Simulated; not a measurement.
MnPt: how the energy converges with the cutoff

MnPt, P4/mmm, a = 2.830 Å, c = 3.660 Å. The structure is a COD entry; whether it is the stable form wasn't checked. The program: PBE, PAW, cutoff varied, Γ-centred 14×14×12 mesh on 2 atoms, Gaussian smearing 0.10 eV; collinear spin, largest moment 3.8 μB. Single points at one geometry, the cutoff alone changed; ΔE is the energy at zero smearing over the run at 850 eV (runs within 0.3 meV/atom of it are left out). The run at 150 eV ended in another magnetic state and is left out. The runs up to 380 eV lie under the cutoff recommended for these PAW datasets.

```tsv
cutoff (eV)	ΔE (meV/atom)
200	9857.85
250	1388.62
300	141.15
350	11.27
380	4.52
420	3.18
460	2.06
520	1.01
600	?
```

Assume ΔE falls exponentially with the cutoff, fit y = ln ΔE against x, the cutoff in eV, to the other rows, and predict the missing value.

y = 9.196, 7.236, 4.950, 2.422, 1.509, 1.157, 0.723, 0.010. Means x = 360.0, y = 3.4004; Σ(Δx)² = 81000, ΣΔxΔy = -2415; the slope is their ratio. y = 14.13 − 0.02982 x, a factor of ten per 77 eV. At 600 eV this gives ΔE = 0.02 meV/atom. The run gave 0.53, a ratio of 0.04. Between neighbouring rows the decay runs from a factor of ten per 46 eV to one per 286 eV, so one exponential is only a rough guide. The fast fall gives way to a slow tail, so a fit to low cutoffs promises convergence too early.

Time and hardware: 12 of the runs behind this (PBE single point; inputs of 2 atoms) needed 14 to 69 s of wall time each (median 26 s), on one thread of Arm Neoverse V1. Launch command: `dft run input.yaml --threads 1 --pin off --max-ram 2560MiB --backend cpu --events-out ev --progress --plain --runs-dir out`. The hosts were shared, so the times are rough. The program was a development build.
